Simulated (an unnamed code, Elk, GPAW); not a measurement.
# HfN: programs and potentials compared

```
CELL_PARAMETERS angstrom
0.00000 2.45482 2.45482
2.45482 0.00000 2.45482
2.45482 2.45482 0.00000
ATOMIC_POSITIONS crystal
Hf 0.00000 0.00000 0.00000
N 0.25000 0.25000 0.25000
```

The cell comes from a database or a generator and needn't be the stable form of this composition.

Alike in all runs: task equation of state; functional LDA; k mesh 9 × 9 × 9; occupations fermi-dirac, width 0.05 eV; no spin polarisation; no spin-orbit coupling. LDA stands for any of its common fits.

| program and potentials | plane-wave cutoff (eV) | notes | equilibrium volume (Å³/atom) | bulk modulus (GPa) |
| --- | --- | --- | --- | --- |
| Elk, all-electron APW+lo, large basis | - | - | 14.08 | 215.6 |
| GPAW, the program's PAW data sets (release 1.2.1) made for this functional | 800 | - | 14.11 | 217.8 |
| unnamed code, all-electron LAPW, scalar-relativistic | - | - | 14.08 | 215.6 |

The equilibrium volume spans 14.08 (Elk, all-electron APW+lo, large basis) to 14.11 Å³/atom (GPAW, the program's PAW data sets (release 1.2.1) made for this functional), with all-electron results at 14.08. The bulk modulus spans 215.6 (unnamed code, all-electron LAPW, scalar-relativistic) to 217.8 GPa (GPAW, the program's PAW data sets (release 1.2.1) made for this functional), with all-electron results at 215.6.

The functional is the same throughout but for its coding, so the spread measures potentials, basis and numerics; runs on potential files found faulty are left out.

Wall times with 2 atoms in the input: LDA equation of state in the unnamed code, 2.8 min on one thread of Arm Neoverse V1. The hosts were shared, and the unnamed code was a development build.
